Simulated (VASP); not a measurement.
The system is BaHCl.

```
CELL_PARAMETERS angstrom
4.40800 0.00000 0.00000
0.00000 4.40800 0.00000
0.00000 0.00000 7.20200
ATOMIC_POSITIONS crystal
Ba 0.50000 0.00000 0.78500
Ba 0.00000 0.50000 0.21500
Cl 0.50000 0.00000 0.35000
Cl 0.00000 0.50000 0.65000
H 0.50000 0.50000 0.00000
H 0.00000 0.00000 0.00000
```

Base run:

```yaml
Program: VASP 6.6.1
Functional: LDA
Potentials_or_basis: VASP PAW LDA potentials, release 64 (Ba_sv, Cl, H)
Cutoff: 520 eV
k_mesh: 6 × 6 × 4
Occupations: gaussian, width 0.02 eV
Spin: no spin polarisation
```

Its results: band gap on the k mesh 2.99 eV, direct; pressure -2.6 GPa; largest force 0.219 eV/Å.

Problem. The run is repeated on the same cell with these changes: functional from LDA to r2SCAN; potentials or basis from VASP PAW LDA potentials, release 64 (Ba_sv, Cl, H) to VASP PAW PBE potentials, release 64 (Ba_sv, Cl, H). What comes out?

Solution. Band gap on the k mesh 3.67 eV, direct; pressure 0.5 GPa; largest force 0.367 eV/Å.

Caveats: spin-orbit coupling is left out, which moves the levels of the heavy elements; the PAW data sets were made with another functional, which shifts forces and pressure a little (some runs).

Wall-clock times with 6 atoms in the input: LDA band structure, 2 min; r2SCAN band structure, 6.4 min. They ran on 2 MPI ranks of Intel Xeon Platinum 8488C (Sapphire Rapids). Launch command: `mpirun -np 2 vasp_std > vasp.out`. This isn't a like-for-like benchmark. The hosts were shared with other jobs, which can slow a run.
